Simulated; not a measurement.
GaSe (R3m) from a database structure at its r2SCAN+rVV10 geometry, run in a plane-wave code at 2 levels of theory. Non-magnetic throughout; all numbers are computed.

The PBE+SOC input:
```yaml
crystal:
  lattice:
    - [1.8779585794, 1.0842398913, 8.0298776465]
    - [-1.8779585794, 1.0842398913, 8.0298776465]
    - [0.0, -2.1684797827, 8.0298776465]
  atoms:
    - { symbol: Ga, position: [0.9493487663, 0.9493487663, 0.9493487663] }
    - { symbol: Ga, position: [0.0502954175, 0.0502954175, 0.0502954175] }
    - { symbol: Se, position: [0.2346833855, 0.2346833855, 0.2346833855] }
    - { symbol: Se, position: [0.4316724307, 0.4316724307, 0.4316724307] }
kpoints:
  mp_grid: { grid: [8, 8, 8] }
  band_path:
    path:
      - [0.0, 0.0, 0.0]
      - [-0.5, -0.5, -0.5]
      - [-0.5, -0.178821294, -0.821178706]
      - [-0.178821294, 0.178821294, -0.5]
      - [0.0, 0.0, -0.5]
      - [0.0, 0.339410647, -0.339410647]
      - [-0.339410647, 0.0, -0.660589353]
      - [-0.5, 0.0, -0.5]
    npoints: 1
hamiltonian:
  xc: pbe
scf:
  occupations: { method: fermi_dirac, width: 0.02 }
  n_extra_bands: 10
magnetization:
  noncollinear: true
  spin_orbit: true
output:
  forces: true
  stress: true
  eigenvalues: true
```

Main results, then, where recorded, the levels near the gap in eV from the Fermi energy (columns number the bands from 0), one row a point of the path (Γ, T, H₂, H₀, L, S₀, S₂, F):
```
Crystal: 4 atoms, lattice volume = 98.101 Å³
Symmetry: 6 space group operations + 6 with time reversal
Magnetic group: BNS 160.66 (UNI 1296)
```
```
Basis set: ecut = 420 eV, 1929 PW (Γ), FFT grids on a1−a3, a2−a3, a3
k-points: 65 of 512 (time reversal used)
SCF 1 converged in 10 iterations: F = -18506.991916 eV  dr2 = 1.94e-8
Free energy (F): -18506.991916 eV
Fermi energy:    7.844229 eV
--- Forces (eV/Å), atoms counted from 1 ---
  atom   1  Ga      0.00000      0.00000      0.11001
  atom   2  Ga      0.00000      0.00000    -0.10985
  atom   3  Se      0.00000      0.00000    -0.24611
  atom   4  Se      0.00000      0.00000      0.24598
--- Stress (GPa, compression-positive) ---
        3.029373       0.000000       0.000000
        0.000000       3.029373       0.000000
        0.000000       0.000000       3.017134
  P = ⅓ Tr σ = 3.0253 GPa (30.253 kbar)
```
```tsv
band_50	band_51	band_52	band_53	band_54	band_55	band_56	band_57	band_58	band_59	band_60	band_61	band_62	band_63
-2.006	-2.006	-1.850	-1.850	-1.726	-1.726	-1.686	-1.686	1.355	1.355	1.750	1.750	3.435	3.435
-1.904	-1.904	-1.818	-1.818	-1.586	-1.586	-0.466	-0.466	0.466	0.466	1.688	1.688	3.376	3.376
-4.902	-4.764	-3.448	-3.411	-3.043	-2.940	-2.715	-2.650	1.229	1.255	2.142	2.249	3.432	3.471
-4.902	-4.764	-3.448	-3.411	-3.043	-2.940	-2.715	-2.650	1.229	1.255	2.142	2.249	3.432	3.471
-3.249	-3.249	-3.122	-3.122	-3.004	-3.004	-2.520	-2.520	0.755	0.755	1.349	1.349	3.311	3.311
-4.919	-4.780	-3.476	-3.441	-3.033	-2.932	-2.682	-2.615	1.257	1.290	2.073	2.179	3.470	3.541
-4.919	-4.780	-3.476	-3.441	-3.033	-2.932	-2.682	-2.615	1.257	1.290	2.073	2.179	3.470	3.541
-3.432	-3.432	-3.238	-3.238	-2.928	-2.928	-2.416	-2.416	0.689	0.689	1.366	1.366	2.991	2.991
```

With PBE+SOC the gap is 0.93 eV and direct, at T.

Problem. Another run on the same cell gave
```
Basis set: ecut = 500 eV, 2483 PW (Γ), FFT grids on a1−a3, a2−a3, a3
k-points: 65 of 512 (time reversal used)
SCF 1 converged in 7 iterations: F = -18539.547741 eV  dr2 = 3.99e-8
Free energy (F): -18539.547741 eV
Fermi energy:    7.099438 eV
--- Forces (eV/Å), atoms counted from 1 ---
  atom   1  Ga      0.00000      0.00000    -0.00949
  atom   2  Ga      0.00000      0.00000      0.00995
  atom   3  Se      0.00000      0.00000      0.03246
  atom   4  Se      0.00000      0.00000    -0.03293
--- Stress (GPa, compression-positive) ---
        0.805190       0.000000       0.000000
        0.000000       0.805190       0.000000
        0.000000       0.000000       0.780068
  P = ⅓ Tr σ = 0.7968 GPa (7.968 kbar)
```
```tsv
band_25	band_26	band_27	band_28	band_29	band_30	band_31
-1.442	-1.442	-1.402	-1.402	2.288	2.736	4.313
-1.535	-1.302	-1.302	0.000	1.455	2.670	4.254
-4.465	-3.029	-2.579	-2.282	1.967	3.051	4.324
-4.465	-3.029	-2.579	-2.282	1.967	3.051	4.324
-2.807	-2.708	-2.643	-2.109	1.557	2.186	4.185
-4.482	-3.059	-2.571	-2.247	1.995	2.986	4.379
-4.482	-3.059	-2.571	-2.247	1.995	2.986	4.379
-2.964	-2.907	-2.526	-2.001	1.513	2.174	3.887
```
Which level of theory and mesh gave it?

Solution. It is r2SCAN, on 8×8×8; the blocks that differ from the first input, but for the band path:
```yaml
hamiltonian:
  xc: r2scan
scf:
  occupations: { method: fixed }
  n_extra_bands: 5
```
(magnetization left out)
The r2SCAN gap is direct at T: 1.46 eV. With the atoms held, the mean pressure is +0.80 GPa (compression positive).

Totals of different functionals, or with and without spin-orbit coupling, can't be compared.

Only the levels marked +SOC include spin-orbit coupling.

Time and hardware: 5 timed runs behind this (inputs of 4 atoms) needed 14 s to 3.8 min of wall time each (median 72 s), on 2 threads of Intel Xeon Platinum 8175M (Skylake/Cascade Lake). For example: PBE band structure, 14 s; r2SCAN single point, 26 s; r2SCAN+rVV10 relaxation, 3.8 min. Launch command: `dft run input.yaml --threads 2 --pin off --max-ram 2211MiB --backend cpu --events-out ev --progress --plain --runs-dir out`. This isn't a like-for-like benchmark. The hosts were shared, and the program was a development build.
